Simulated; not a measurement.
# ¹¹B NMR of the central transition in BH3O3

Cell: a computed structure from the Materials Project (it need not be an observed phase).

```
CELL_PARAMETERS angstrom
6.89331 0.00000 0.00000
-3.44666 5.96979 0.00000
0.00000 0.00000 8.96752
ATOMIC_POSITIONS crystal
B 0.18783 0.64441 0.29463
B 0.45658 0.81217 0.62796
B 0.35559 0.54342 0.96129
B 0.51915 0.31059 0.30924
B 0.79144 0.48085 0.64257
B 0.68941 0.20856 0.97590
H 0.05936 0.78965 0.64073
H 0.14628 0.91206 0.30173
H 0.31494 0.81246 0.96927
H 0.18754 0.50248 0.63594
H 0.08794 0.23422 0.96840
H 0.21035 0.26971 0.30739
H 0.49752 0.68506 0.30260
H 0.73029 0.94064 0.97406
H 0.48160 0.43894 0.63838
H 0.76578 0.85372 0.63506
H 0.38056 0.16834 0.96548
H 0.66481 0.58521 0.96311
H 0.41479 0.07960 0.62978
H 0.78778 0.61944 0.29882
H 0.56106 0.04266 0.30505
H 0.95734 0.51840 0.97172
H 0.83166 0.21222 0.63215
H 0.92040 0.33519 0.29645
O 0.06123 0.74594 0.29350
O 0.32962 0.91347 0.62600
O 0.08653 0.41615 0.29267
O 0.22921 0.64565 0.96683
O 0.41644 0.77079 0.30016
O 0.35435 0.58356 0.63349
O 0.25406 0.31528 0.96017
O 0.29111 0.18414 0.31397
O 0.68472 0.93877 0.62684
O 0.58385 0.67038 0.95933
O 0.62160 0.53909 0.30540
O 0.56290 0.35362 0.63942
O 0.46091 0.08250 0.97207
O 0.89304 0.70889 0.64730
O 0.64638 0.20928 0.30609
O 0.79072 0.43710 0.97276
O 0.91750 0.37840 0.63873
O 0.81586 0.10696 0.98063
```

Sites (sets of like atoms) are named by element and the number of their first atom in this list.

The numbers come from a DFT calculation (r2SCAN, plane waves and PAW, scalar-relativistic, 500 eV cutoff, Γ-centred 4×4×3 k-points, Fermi–Dirac smearing 0.02 eV).

¹¹B has I = 3/2 and Q = 40.59 mb (Pyykkö 2018); at 35.2 T its Larmor frequency is ν₀ = 480.9 MHz. Only the quadrupole interaction is simulated: positions count from each site's isotropic chemical shift, and J coupling is left out, as are shift anisotropy and dipolar coupling, which fast spinning averages.

(1) Simulate the second-order pattern (fast magic-angle spinning, Gaussian broadening 0.03 kHz) of site B (3 O at 1.36–1.37 Å).

Answers

(1) The calculation gives C_Q = 2.42 MHz and η = 0.02, so ν_Q = 1.21 MHz and the centre of gravity lies at -0.634 ppm (-0.305 kHz).

```tsv
offset (kHz)	height
-0.7936	0
-0.7701	2
-0.7465	5
-0.7230	6
-0.6995	6
-0.6760	6
-0.6525	6
-0.6290	6
-0.6054	6
-0.5819	6
-0.5584	7
-0.5349	7
-0.5114	9
-0.4879	44
-0.4644	86
-0.4408	63
-0.4173	50
-0.3938	45
-0.3703	42
-0.3468	40
-0.3233	40
-0.2998	40
-0.2762	40
-0.2527	42
-0.2292	44
-0.2057	48
-0.1822	53
-0.1587	64
-0.1352	94
-0.1116	100
-0.0881	21
-0.0646	0
```

At B V_zz stands upright on the plane through its three neighbours (within 1°).

Timing: the run behind this (42 atoms in its input) took 58 s of wall time on one thread of Intel Xeon 6975P-C (Granite Rapids). The command was `dft run input.yaml --threads 1 --pin off --max-ram 2560MiB --backend cpu --events-out ev --progress --plain --runs-dir out`. The host was shared, and the program was a development build.
